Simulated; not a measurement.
Crystal: LaTe.

```xyz
2
Lattice="0.0000 3.2180 3.2180 3.2180 0.0000 3.2180 3.2180 3.2180 0.0000" Properties=species:S:1:pos:R:3 pbc="T T T"
La    0.0000    0.0000    0.0000
Te    3.2180    3.2180    3.2180
```

| Property | Result |
| --- | --- |
| Program | unnamed code |
| Task | relaxation of cell and atoms |
| Functional | LDA |
| Potentials or basis | built-in PAW |
| Cutoff | 420 eV (not typed: the program's choice for these potentials) |
| k mesh | 7 × 7 × 7 |
| Occupations | fermi-dirac, width 0.05 eV |
| Spin | no spin polarisation |

At the start: volume 33.32 Å³/atom.

**Question.** Where does the relaxation end?

**Answer.** It ends after 5 steps and the volume is 31.94 Å³/atom (-4.2 %); space group Fm-3m (No. 225, to 0.05 Å).

Step by step:
```csv
step,energy change (eV),largest force (eV/Å),volume (Å³)
1,0.0000,0.0000,66.65
2,-0.0081,0.0000,61.73
3,-0.0232,0.0000,64.03
4,-0.0233,0.0000,63.87
5,-0.0230,0.0000,63.87
```

Final structure:
```yaml
crystal:
  lattice:
    - [0.00000, 3.17266, 3.17266]
    - [3.17266, 0.00000, 3.17266]
    - [3.17266, 3.17266, 0.00000]
  atoms:
    - { symbol: La, position: [0.00000, 0.00000, 0.00000] }
    - { symbol: Te, position: [0.50000, 0.50000, 0.50000] }
```

Caveat: the plane-wave basis is chosen anew once the cell has moved, so the energies of steps on either side of that aren't comparable; the PAW data sets come from PBE, with cores solved anew for the run's functional, which leaves a small shift of forces and pressure.

Time and hardware: the LDA cell relaxation behind this (2 atoms in its input) took 5.8 s of wall time on 2 threads of Arm Neoverse V1, with a peak memory of 0.35 GiB. Launch command: `dft run input.yaml --threads 2 --pin off --max-ram 5632MiB --backend cpu --events-out ev --progress --plain --runs-dir out`. The host was shared, and the program was a development build.
